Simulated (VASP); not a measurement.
A run of VASP 6.6.1:

The input POSCAR:

```
TlCl
1.0
    0.0000000000      3.2195507644      3.2195507644
    3.2195507644      0.0000000000      3.2195507644
    3.2195507644      3.2195507644      0.0000000000
Tl Cl
1 1
Direct
    0.0000000000      0.0000000000      0.0000000000
    0.5000000000      0.5000000000      0.5000000000
```

The input INCAR.step1:

```
PREC = Accurate ; ENCUT = 520
EDIFF = 1E-5 ; ISMEAR = -1
SIGMA = 0.05 ; LREAL = F
LASPH = T ; NELM = 100
ALGO = Normal ; ISIF = 2
LWAVE = T ; LCHARG = F
NBANDS = 17 ; GGA = PE
```

INCAR.step2

```
PREC = Accurate ; ENCUT = 520
EDIFF = 1E-6 ; ISMEAR = -1
SIGMA = 0.05 ; LREAL = F
LASPH = T ; NELM = 100
ALGO = Normal ; ISIF = 2
LWAVE = F ; LCHARG = F
GGA = PE ; LHFCALC = T
HFSCREEN = 0.2 ; AEXX = 0.3
PRECFOCK = Fast ; NBANDS = 17
ISTART = 1
```

File KPOINTS:

```
regular mesh
0
Gamma
  4 4 4
```

Potentials or basis: VASP PAW PBE potentials, release 64 (Tl_d, Cl).

Command:

```console
$ cat potpaw_PBE.64/Tl_d/POTCAR potpaw_PBE.64/Cl/POTCAR > POTCAR
$ cp INCAR.step1 INCAR
$ mpirun -np 1 vasp_std > vasp.out
$ cp INCAR.step2 INCAR
$ mpirun -np 1 vasp_std > vasp.out
```

Hardware: 1 thread of Intel(R) Xeon(R) 6975P-C (Granite Rapids) (shared host).

Problem. Estimate the wall time of this run.

Solution. Run time: 110 s on 1 thread of Intel(R) Xeon(R) 6975P-C (Granite Rapids), with other jobs on the host, peak memory 0.3 GiB. Counts: scf iterations 9, k points 8.
